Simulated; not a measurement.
# Ti3Sn (Fm-3m): reference runs

How does Ti3Sn come out in PBEsol? The cell is run as given and disturbed.

Everything below comes from runs of the program. Logs are shortened: lines on timing, memory, paths and dates and some standing lists are left out, and cuts for length are marked.

**1. The structure**

It takes space group Fm-3m (No. 225, cubic). Conventional cell: a = 6.610 Å, b = 6.610 Å, c = 6.610 Å, α = 90.00°, β = 90.00°, γ = 90.00°. Around Sn (site symmetry m-3m) lie 8 Ti at 2.86 Å. Ti (site symmetry m-3m) has 8 Ti at 2.86 Å as nearest neighbours. Ti (site symmetry -43m) is surrounded by 4 Sn at 2.86 Å and 4 Ti at 2.86 Å.

Measurements of this composition are mostly on another form, of space group No. 194.

**2. Single point, PBEsol**

Contents of input.yaml:

```yaml
crystal:
  lattice:
    - [0.0, 3.3052, 3.3052]
    - [3.3052, 0.0, 3.3052]
    - [3.3052, 3.3052, 0.0]
  atoms:
    - { symbol: Sn, position: [0.5, 0.5, 0.5] }
    - { symbol: Ti, position: [0.0, 0.0, 0.0] }
    - { symbol: Ti, position: [0.25, 0.25, 0.25] }
    - { symbol: Ti, position: [0.75, 0.75, 0.75] }
kpoints:
  mp_grid: { grid: [7, 7, 7] }
scf:
  occupations: { method: fermi_dirac, width: 0.05 }
hamiltonian:
  xc: pbesol
  pseudopotentials: { kind: all_electron, lapw: { basis_error: 0.001 } }
output:
  forces: true
  stress: true
  eigenvalues: true
  populations: true
```

Potentials or basis: all-electron LAPW, scalar-relativistic.

Launch:

```bash
$ dft run input.yaml --threads 2 --pin off --max-ram 8192MiB --backend cpu --events-out ev --progress --plain --runs-dir out
```

The program printed:

```text
Warning: RAYON_NUM_THREADS=2 ignored (pool sized by the plan → 2); use --threads N
Sn: projections on atomic orbitals take those of the free atom 1s2 2s2 2p6 3s2 3p6 3d10 4s2 4p6 4d10 5s2 5p2, of charge +0.00 (hamiltonian.pseudopotentials.projection_atoms)
Ti: projections on atomic orbitals take those of the free atom 1s2 2s2 2p6 3s2 3p6 3d2 4s2, of charge +0.00 (hamiltonian.pseudopotentials.projection_atoms)
LAPW: plane waves up to 7.800 Å⁻¹, error target 1.0e-3 eV per atom; small_component_spin mean_spin; Ti in spheres of 1.404 Å, 12 of its electrons in bands, Dirac shells []; Sn in spheres of 1.459 Å, 22 of its electrons in bands, Dirac shells [] (how accurate: hamiltonian.pseudopotentials.lapw.basis_error, Limitations)
Engine: dft, x86_64-unknown-linux-gnu
Pseudopotentials: kind: all_electron
Pseudopotential: Sn, LAPW, valence charge 22, lapw/all_electron/scalar/gaussian/Sn, Koelling and Harmon's equation, gaussian nucleus
Pseudopotential: Ti, LAPW, valence charge 12, lapw/all_electron/scalar/gaussian/Ti, Koelling and Harmon's equation, gaussian nucleus
Functional definition: PBEsol
  exchange = pbesol_x
  correlation = pbesol_c
Crystal: 4 atoms, lattice volume = 72.214 Å³
Basis set: ecut = 231.82082109000942 eV, 561 PW (Γ), exchange–correlation at level 2
Bands: 35, of which v1, the nominal top of the filled ones, is band 29 counted from 1 (28 counted from 0)
Symmetry: 48 space group operations
Space group: Fm-3m (ITA 225), of the structure as read, at distance tolerance 4.2e-5 Å
k-points: 20 of 343
Non-local potential: Sn, projectors of the file, none
Non-local potential: Ti, projectors of the file, none
Initial density: superposition of atomic densities (chi_scale 0.1, normalization cell, long waves kept (reshape's long-wave potential 0.00 eV rms))
Initial wavefunctions: plane waves of lowest kinetic energy (no species holds an atomic orbital)
Functional: x = pbesol(κ = 0.804, μ = 0.12345679012345678), c = pbesol(β = 0.046)
iter 1 solved again at ethr=1.14e-3 eV; its pass at ethr=1.00e-1 eV (dr2=6.59e-1 eV) is discarded
SCF iter   1: F=—  HF=-237639.126374 eV  |F-HF|=—  |Δ(HF+E_count)|=         —  Δρ=2.32e-2  dr2=6.60e-1  ethr=1.14e-3  ⟨swp⟩=2.0  Hψ=4780  notcnv=0
preconditioner: auto → Kerker (q_TF=auto, 2.630 Å⁻¹)  [metal: Δε(μ)=0.023 eV  Ē_g=10.420 eV  σ=0.050 eV  W_gap=0.11  n_scr=14 (ndim 8)  ℏωp=22.3 eV  f_vac=0.000  D(μ)=8.87/eV (n_scr^D=136)]
SCF iter   2: F=—  HF=-237639.121324 eV  |F-HF|=—  |Δ(HF+E_count)|=   5.05e-3  Δρ=3.34e-2  dr2=1.79e0  ethr=1.14e-3  ⟨swp⟩=3.0  Hψ=2460  notcnv=0  recentre
SCF iter   3: F=—  HF=-237638.805339 eV  |F-HF|=—  |Δ(HF+E_count)|=   3.16e-1  Δρ=2.05e-2  dr2=6.81e-1  ethr=1.14e-3  ⟨swp⟩=3.0  Hψ=2409  notcnv=0
iter 4 solved again at ethr=7.04e-5 eV; its pass at ethr=1.14e-3 eV (dr2=4.08e-2 eV) is discarded
SCF iter   4: F=—  HF=-237638.624294 eV  |F-HF|=—  |Δ(HF+E_count)|=   1.81e-1  Δρ=6.31e-3  dr2=4.08e-2  ethr=7.04e-5  ⟨swp⟩=2.0  Hψ=3718  notcnv=0
SCF iter   5: F=—  HF=-237638.610789 eV  |F-HF|=—  |Δ(HF+E_count)|=         —  Δρ=3.29e-3  dr2=1.58e-2  ethr=7.03e-5  ⟨swp⟩=2.0  Hψ=2182  notcnv=0
the basis was enlarged: its passes take 602.7 KiB over the memory plan, 2 of 2 planned eigensolver slots
SCF iter   6: F=—  HF=-237638.608274 eV  |F-HF|=—  |Δ(HF+E_count)|=   2.51e-3  Δρ=1.42e-3  dr2=2.48e-3  ethr=2.72e-5  ⟨swp⟩=2.0  Hψ=2181  notcnv=0
SCF iter   7: F=—  HF=-237638.608343 eV  |F-HF|=—  |Δ(HF+E_count)|=   6.89e-5  Δρ=5.00e-4  dr2=2.93e-4  ethr=4.27e-6  ⟨swp⟩=2.0  Hψ=2181  notcnv=0
SCF iter   8: F=—  HF=-237638.608231 eV  |F-HF|=—  |Δ(HF+E_count)|=   1.12e-4  Δρ=1.65e-4  dr2=3.89e-5  ethr=5.05e-7  ⟨swp⟩=2.9  Hψ=2222  notcnv=0
SCF iter   9: F=—  HF=-237638.608225 eV  |F-HF|=—  |Δ(HF+E_count)|=   5.82e-6  Δρ=9.94e-5  dr2=1.60e-5  ethr=6.70e-8  ⟨swp⟩=2.0  Hψ=2181  notcnv=0
SCF iter  10: F=—  HF=-237638.608221 eV  |F-HF|=—  |Δ(HF+E_count)|=   4.81e-6  Δρ=1.42e-5  dr2=2.81e-7  ethr=2.75e-8  ⟨swp⟩=2.4  Hψ=2194  notcnv=0
SCF iter  11: F=-237638.608221 eV  HF=-237638.608221 eV  |F-HF|=2.63e-8  |Δ(HF+E_count)|=   4.76e-8  Δρ=4.25e-6  dr2=2.49e-8  ethr=4.84e-10  ⟨swp⟩=2.0  Hψ=2181  notcnv=0
SCF 1 converged in 11 iterations: F = -237638.608221 eV  dr2 = 2.49e-8
SCF converged after 11 iterations
Free energy (F): -237638.608221 eV
Harris-Foulkes:  -237638.608221 eV  (|F-HF|=2.63e-8)
Internal energy: -237638.531539 eV  (E = F + TS)
E sigma→0 (E₀):  -237638.569880 eV
Entropy (-TS):   -0.076681 eV (-19.170 meV/atom)
Fermi energy:    15.186033 eV
--- Per-component energies (eV) ---
  E_band       = -1060.083532
  E_kinetic    = 246969.780347
  E_xc         = -7789.823475
  E_electrostatic = -476818.488411  (all electrons and nuclei)
  E_smearing   = -0.076681  (= −TS)
  E_closure    = 0.000000  (closes the sum)
  E_atoms      = -237611.862813  (free atoms, spherical and without spin; not in F)
  Σ components = -237638.608221   (vs F -237638.608221, Δ=0.00e0)
  Basis errors (estimates in eV, not in F): energy 1.8e-4 per atom: plane waves 1.4e-4 (7.3e-5 summed), levels above the bands 4.2e-22, relativity 7.1e-9, radial functions 3.7e-5, core shells 6.1e-8; eigenvalues (radial functions only) 7.6e-7; not estimated: angular momenta, meshes, grids; target (lapw.basis_error) 1.0e-3; muffin-tin radii Ti 1.404 Å, Sn 1.459 Å
--- Forces (eV/Å), atoms counted from 1 ---
  atom   1  Sn     0.00000000    -0.00000000    -0.00000000
  atom   2  Ti    -0.00000000     0.00000000     0.00000000
  atom   3  Ti     0.00000000     0.00000000    -0.00000000
  atom   4  Ti     0.00000000    -0.00000000    -0.00000000
  max |Σ_I F_I| component: 6.48e-17 eV/Å
--- Stress (GPa, compression-positive) ---
       -5.229269      -0.000000      -0.000000
       -0.000000      -5.229269       0.000000
       -0.000000       0.000000      -5.229269
  P = ⅓ Tr σ = -5.2293 GPa (-52.293 kbar)
--- Band table (eV; the first three rows and the last of 20) ---
  k-point 0: bands = ["-113.5334", "-69.3681", "-69.3681", "-69.3681", "-41.2829", "-41.2434", "-40.8833", "-17.6943", "-17.6943", "-17.6943", "-17.6636", "-17.6636", "-17.6636", "-17.2375", "-17.2375", "-17.2375", "-5.7398", "-5.7398", "-5.7398", "-5.6998", "-5.6998", "5.8773", "12.7671", "12.7671", "12.7671", "13.6549", "13.6549", "15.1363", "15.1363", "15.1363", "17.1197", "17.2791", "17.2791", "17.2791", "17.8788"]
  k-point 1: bands = ["-113.5334", "-69.3681", "-69.3681", "-69.3681", "-41.2799", "-41.2447", "-40.8851", "-17.7173", "-17.7029", "-17.7029", "-17.6585", "-17.6585", "-17.6364", "-17.2431", "-17.2340", "-17.2340", "-5.7416", "-5.7399", "-5.7399", "-5.6990", "-5.6990", "6.0704", "12.3105", "12.6975", "12.6975", "13.8902", "13.8902", "14.9726", "15.0821", "15.0821", "16.8006", "17.0154", "17.0154", "17.6769", "17.8285"]
  k-point 2: bands = ["-113.5334", "-69.3681", "-69.3681", "-69.3681", "-41.2721", "-41.2484", "-40.8892", "-17.7251", "-17.7170", "-17.7170", "-17.6521", "-17.6521", "-17.6251", "-17.2497", "-17.2264", "-17.2264", "-5.7456", "-5.7401", "-5.7401", "-5.6970", "-5.6970", "6.5841", "11.3505", "12.6280", "12.6280", "14.3616", "14.3616", "14.6476", "14.9970", "14.9970", "16.2763", "16.5317", "16.5317", "17.7580", "17.7580"]
  k-point 19: bands = ["-113.5334", "-69.3681", "-69.3681", "-69.3681", "-41.2572", "-41.2564", "-40.8963", "-17.7987", "-17.7360", "-17.7015", "-17.6846", "-17.5978", "-17.5888", "-17.2490", "-17.2319", "-17.2062", "-5.7481", "-5.7455", "-5.7401", "-5.6980", "-5.6939", "7.5337", "11.3336", "11.4795", "12.6213", "13.7120", "14.6728", "14.7158", "15.2193", "15.6403", "15.6719", "15.8033", "16.5589", "17.1246", "17.2931"]
--- Löwdin populations: 4 sites ---
  site symbol       q [e]
     0     Sn     50.6709
     1     Ti     21.8293
     2     Ti     21.5778
     3     Ti     21.5778
  spilling = 0.002967 (of n_electrons = 116.000000)
```

Run time: 15 s. Hardware: 2 threads of Intel Xeon Platinum 8175M at 2.50GHz (Skylake/Cascade Lake), shared host; peak memory 0.43 GiB.

What came out:

```
Free energy            : -237638.6082 eV
Pressure               : -5.2 GPa
Band gap on the k mesh : none (metal or under the smearing width)
Loewdin charges        : Sn -0.67; Ti +0.17, +0.42 e
```

Levels at points of the mesh, in eV from the Fermi level:
| k point | band 26 | band 27 | band 28 | band 29 | band 30 | band 31 | band 32 | band 33 |
| --- | --- | --- | --- | --- | --- | --- | --- | --- |
| (0.00, 0.00, 0.00) | -1.53 | -1.53 | -0.05 | -0.05 | -0.05 | 1.93 | 2.09 | 2.09 |

Caveat: the atomic charges don't sum to the cell's charge.

**3. Single point, PBEsol (atoms moved at random, drawn with an rms of 0.05 Å)**

input.yaml, as its differences from that of step 2:

```diff
@@ -6,6 +6,6 @@
   atoms:
-    - { symbol: Sn, position: [0.5, 0.5, 0.5] }
-    - { symbol: Ti, position: [0.0, 0.0, 0.0] }
-    - { symbol: Ti, position: [0.25, 0.25, 0.25] }
-    - { symbol: Ti, position: [0.75, 0.75, 0.75] }
+    - { symbol: Sn, position: [0.497996, 0.497181, 0.488056] }
+    - { symbol: Ti, position: [0.002552, 0.003416, 0.005259] }
+    - { symbol: Ti, position: [0.266022, 0.250992, 0.236789] }
+    - { symbol: Ti, position: [0.758078, 0.744154, 0.744399] }
 kpoints:
```

Potentials or basis: all-electron LAPW, scalar-relativistic.

Launch:

```bash
$ dft run input.yaml --threads 2 --pin off --max-ram 8192MiB --backend cpu --events-out ev --progress --plain --runs-dir out
```

The program printed:

```text
Warning: RAYON_NUM_THREADS=2 ignored (pool sized by the plan → 2); use --threads N
Sn: projections on atomic orbitals take those of the free atom 1s2 2s2 2p6 3s2 3p6 3d10 4s2 4p6 4d10 5s2 5p2, of charge +0.00 (hamiltonian.pseudopotentials.projection_atoms)
Ti: projections on atomic orbitals take those of the free atom 1s2 2s2 2p6 3s2 3p6 3d2 4s2, of charge +0.00 (hamiltonian.pseudopotentials.projection_atoms)
LAPW: plane waves up to 8.032 Å⁻¹, error target 1.0e-3 eV per atom; small_component_spin mean_spin; Ti in spheres of 1.359 Å, 12 of its electrons in bands, Dirac shells []; Sn in spheres of 1.425 Å, 22 of its electrons in bands, Dirac shells [] (how accurate: hamiltonian.pseudopotentials.lapw.basis_error, Limitations)
[... 7 set-up lines as earlier in the session ...]
Crystal: 4 atoms, lattice volume = 72.214 Å³
Basis set: ecut = 245.79263825799734 eV, 609 PW (Γ), exchange–correlation at level 2
Bands: 35, of which v1, the nominal top of the filled ones, is band 29 counted from 1 (28 counted from 0)
Symmetry: 1 space group operations
Space group: P1 (ITA 1), of the structure as read, at distance tolerance 4.2e-5 Å
k-points: 172 of 343 (time reversal used)
[... 5 set-up lines as earlier in the session ...]
iter 1 solved again at ethr=1.34e-3 eV; its pass at ethr=1.00e-1 eV (dr2=7.78e-1 eV) is discarded
SCF iter   1: F=—  HF=-237639.105104 eV  |F-HF|=—  |Δ(HF+E_count)|=         —  Δρ=2.52e-2  dr2=7.79e-1  ethr=1.34e-3  ⟨swp⟩=2.0  Hψ=41109  notcnv=0
preconditioner: auto → Kerker (q_TF=auto, 2.630 Å⁻¹)  [metal: Δε(μ)=0.002 eV  Ē_g=10.439 eV  σ=0.050 eV  W_gap=0.01  n_scr=14 (ndim 8)  ℏωp=22.3 eV  f_vac=0.000  D(μ)=8.64/eV (n_scr^D=112)]
SCF iter   2: F=—  HF=-237639.056627 eV  |F-HF|=—  |Δ(HF+E_count)|=   4.85e-2  Δρ=3.35e-2  dr2=1.81e0  ethr=1.34e-3  ⟨swp⟩=3.0  Hψ=21206  notcnv=0  recentre
SCF iter   3: F=—  HF=-237638.775971 eV  |F-HF|=—  |Δ(HF+E_count)|=   2.81e-1  Δρ=2.17e-2  dr2=7.60e-1  ethr=1.34e-3  ⟨swp⟩=3.0  Hψ=20734  notcnv=0
iter 4 solved again at ethr=9.27e-5 eV; its pass at ethr=1.31e-3 eV (dr2=5.37e-2 eV) is discarded
SCF iter   4: F=—  HF=-237638.592322 eV  |F-HF|=—  |Δ(HF+E_count)|=   1.84e-1  Δρ=6.96e-3  dr2=5.37e-2  ethr=9.27e-5  ⟨swp⟩=2.0  Hψ=32006  notcnv=0
SCF iter   5: F=—  HF=-237638.577522 eV  |F-HF|=—  |Δ(HF+E_count)|=         —  Δρ=3.95e-3  dr2=2.57e-2  ethr=9.25e-5  ⟨swp⟩=2.0  Hψ=18765  notcnv=0
the basis was enlarged: its passes take 570.4 KiB over the memory plan, 2 of 2 planned eigensolver slots
SCF iter   6: F=—  HF=-237638.583437 eV  |F-HF|=—  |Δ(HF+E_count)|=   5.92e-3  Δρ=6.41e-3  dr2=8.67e-2  ethr=4.43e-5  ⟨swp⟩=2.0  Hψ=19154  notcnv=0  recentre
SCF iter   7: F=—  HF=-237638.574032 eV  |F-HF|=—  |Δ(HF+E_count)|=   9.40e-3  Δρ=1.45e-3  dr2=2.76e-3  ethr=4.43e-5  ⟨swp⟩=2.0  Hψ=18844  notcnv=0
SCF iter   8: F=—  HF=-237638.573871 eV  |F-HF|=—  |Δ(HF+E_count)|=   1.61e-4  Δρ=7.18e-4  dr2=7.21e-4  ethr=4.75e-6  ⟨swp⟩=2.0  Hψ=18762  notcnv=0
SCF iter   9: F=—  HF=-237638.573729 eV  |F-HF|=—  |Δ(HF+E_count)|=   1.43e-4  Δρ=2.57e-4  dr2=1.05e-4  ethr=1.24e-6  ⟨swp⟩=2.2  Hψ=18799  notcnv=0
SCF iter  10: F=—  HF=-237638.573710 eV  |F-HF|=—  |Δ(HF+E_count)|=   1.84e-5  Δρ=7.32e-5  dr2=6.50e-6  ethr=1.81e-7  ⟨swp⟩=2.1  Hψ=18776  notcnv=0
SCF iter  11: F=—  HF=-237638.573709 eV  |F-HF|=—  |Δ(HF+E_count)|=   8.40e-7  Δρ=1.97e-5  dr2=5.01e-7  ethr=1.12e-8  ⟨swp⟩=2.0  Hψ=18756  notcnv=0
SCF iter  12: F=-237638.573709 eV  HF=-237638.573709 eV  |F-HF|=8.70e-8  |Δ(HF+E_count)|=   9.03e-8  Δρ=6.73e-6  dr2=6.63e-8  ethr=8.63e-10  ⟨swp⟩=2.0  Hψ=18756  notcnv=0
SCF 1 converged in 12 iterations: F = -237638.573709 eV  dr2 = 6.63e-8
SCF converged after 12 iterations
Free energy (F): -237638.573709 eV
Harris-Foulkes:  -237638.573709 eV  (|F-HF|=8.70e-8)
Internal energy: -237638.498119 eV  (E = F + TS)
E sigma→0 (E₀):  -237638.535914 eV
Entropy (-TS):   -0.075590 eV (-18.897 meV/atom)
Fermi energy:    15.185912 eV
--- Per-component energies (eV) ---
  E_band       = -1060.137481
  E_kinetic    = 246970.088680
  E_xc         = -7789.890249
  E_electrostatic = -476818.696550  (all electrons and nuclei)
  E_smearing   = -0.075590  (= −TS)
  E_closure    = 0.000000  (closes the sum)
  E_atoms      = -237611.862813  (free atoms, spherical and without spin; not in F)
  Σ components = -237638.573709   (vs F -237638.573709, Δ=0.00e0)
  Basis errors (estimates in eV, not in F): energy 2.0e-4 per atom: plane waves 1.6e-4 (8.8e-5 summed), levels above the bands 4.5e-22, relativity 6.2e-9, radial functions 3.8e-5, core shells 1.6e-7; eigenvalues (radial functions only) 5.7e-7; not estimated: angular momenta, meshes, grids; target (lapw.basis_error) 1.0e-3; muffin-tin radii Ti 1.359 Å, Sn 1.425 Å
--- Forces (eV/Å), atoms counted from 1 ---
  atom   1  Sn     0.11185672     0.46437101     0.39651996
  atom   2  Ti    -0.25078405    -0.06188100     0.04641405
  atom   3  Ti     0.04661765    -0.21288200    -0.33797259
  atom   4  Ti     0.09231280    -0.18960152    -0.10495608
  max |Σ_I F_I| component: 6.49e-6 eV/Å
--- Stress (GPa, compression-positive) ---
       -4.957556       0.710540       0.017929
        0.710540      -4.938754       0.085172
        0.017929       0.085172      -5.024588
  P = ⅓ Tr σ = -4.9736 GPa (-49.736 kbar)
--- Band table (eV; the first three rows and the last of 172) ---
  k-point 0: bands = ["-113.5344", "-69.3700", "-69.3696", "-69.3684", "-41.2823", "-41.2423", "-40.8821", "-17.6992", "-17.6974", "-17.6924", "-17.6749", "-17.6631", "-17.6529", "-17.2445", "-17.2319", "-17.2273", "-5.7439", "-5.7414", "-5.7398", "-5.7022", "-5.7020", "5.8751", "12.7398", "12.7612", "12.7763", "13.6610", "13.6660", "15.1190", "15.1406", "15.1556", "17.0666", "17.2228", "17.3166", "17.3338", "17.8409"]
  k-point 1: bands = ["-113.5344", "-69.3700", "-69.3696", "-69.3684", "-41.2793", "-41.2436", "-40.8839", "-17.7152", "-17.7099", "-17.7006", "-17.6665", "-17.6583", "-17.6321", "-17.2471", "-17.2315", "-17.2239", "-5.7450", "-5.7424", "-5.7399", "-5.7013", "-5.7012", "6.0685", "12.2893", "12.7020", "12.7043", "13.8831", "13.9049", "14.9711", "15.0853", "15.1025", "16.8136", "16.9590", "17.0304", "17.6574", "17.8024"]
  k-point 2: bands = ["-113.5344", "-69.3700", "-69.3696", "-69.3684", "-41.2716", "-41.2473", "-40.8878", "-17.7277", "-17.7209", "-17.7102", "-17.6578", "-17.6555", "-17.6225", "-17.2511", "-17.2261", "-17.2169", "-5.7487", "-5.7434", "-5.7402", "-5.6994", "-5.6993", "6.5830", "11.3394", "12.6282", "12.6449", "14.3414", "14.3832", "14.6696", "15.0060", "15.0214", "16.2626", "16.4712", "16.5443", "17.7061", "17.7380"]
  k-point 171: bands = ["-113.5344", "-69.3700", "-69.3696", "-69.3684", "-41.2586", "-41.2552", "-40.8931", "-17.7467", "-17.7398", "-17.7095", "-17.6594", "-17.6365", "-17.6186", "-17.2434", "-17.2268", "-17.2107", "-5.7496", "-5.7456", "-5.7410", "-5.6984", "-5.6972", "7.3002", "10.5493", "12.3083", "12.6631", "14.1751", "14.6907", "14.7639", "15.1351", "15.3048", "15.9180", "15.9901", "16.0365", "17.3316", "17.6428"]
--- Löwdin populations: 4 sites ---
  site symbol       q [e]
     0     Sn     50.6688
     1     Ti     21.8293
     2     Ti     21.5796
     3     Ti     21.5787
  spilling = 0.002962 (of n_electrons = 116.000000)
```

populations.tsv:

```text
# site	symbol	l	j	q
# orbitals = lowdin
# n_electrons = 116.000000
# spilling = 0.002962
# projection_atom_Sn: 1s2 2s2 2p6 3s2 3p6 3d10 4s2 4p6 4d10 5s2 5p2
# projection_atom_Ti: 1s2 2s2 2p6 3s2 3p6 3d2 4s2
0	Sn	0_1S	-	1.999998
0	Sn	0_2S	-	1.999934
0	Sn	0_3S	-	1.998975
0	Sn	0_4S	-	1.986177
0	Sn	0_5S	-	1.362407
0	Sn	1_2P	-	5.999999
0	Sn	1_3P	-	5.999933
0	Sn	1_4P	-	5.993433
0	Sn	1_5P	-	3.341847
0	Sn	2_3D	-	9.999996
0	Sn	2_4D	-	9.986097
1	Ti	0_1S	-	1.999976
1	Ti	0_2S	-	1.998583
1	Ti	0_3S	-	1.964471
1	Ti	0_4S	-	0.781678
1	Ti	1_2P	-	5.999970
1	Ti	1_3P	-	5.985537
1	Ti	2_3D	-	3.099103
2	Ti	0_1S	-	1.999974
2	Ti	0_2S	-	1.998501
2	Ti	0_3S	-	1.962319
2	Ti	0_4S	-	0.581749
2	Ti	1_2P	-	5.999980
2	Ti	1_3P	-	5.991638
2	Ti	2_3D	-	3.045428
3	Ti	0_1S	-	1.999974
3	Ti	0_2S	-	1.998505
3	Ti	0_3S	-	1.962397
3	Ti	0_4S	-	0.581807
3	Ti	1_2P	-	5.999980
3	Ti	1_3P	-	5.991686
3	Ti	2_3D	-	3.044362
```

Wall time 2.6 min (2 threads of Intel Xeon Platinum 8175M at 2.50GHz (Skylake/Cascade Lake), shared host); peak memory 0.94 GiB.

What came out:

| Quantity | Value |
| --- | --- |
| Free energy | -237638.5737 eV |
| Pressure | -5.0 GPa |
| Largest force | 0.621 eV/Å |
| Band gap on the k mesh | none (metal or under the smearing width) |
| Loewdin charges | Sn -0.67; Ti +0.17, +0.42 e |

Forces in eV/Å, atoms in the order of the input:
```
Sn   0.112  0.464  0.397
Ti  -0.251 -0.062  0.046
Ti   0.047 -0.213 -0.338
Ti   0.092 -0.190 -0.105
```

Levels at points of the mesh, in eV from the Fermi level:
| k point | band 27 | band 28 | band 29 | band 30 | band 31 | band 32 |
| --- | --- | --- | --- | --- | --- | --- |
| (0.00, 0.00, 0.00) | -1.52 | -0.07 | -0.05 | -0.03 | 1.88 | 2.04 |

Caveat: the atomic charges don't sum to the cell's charge.
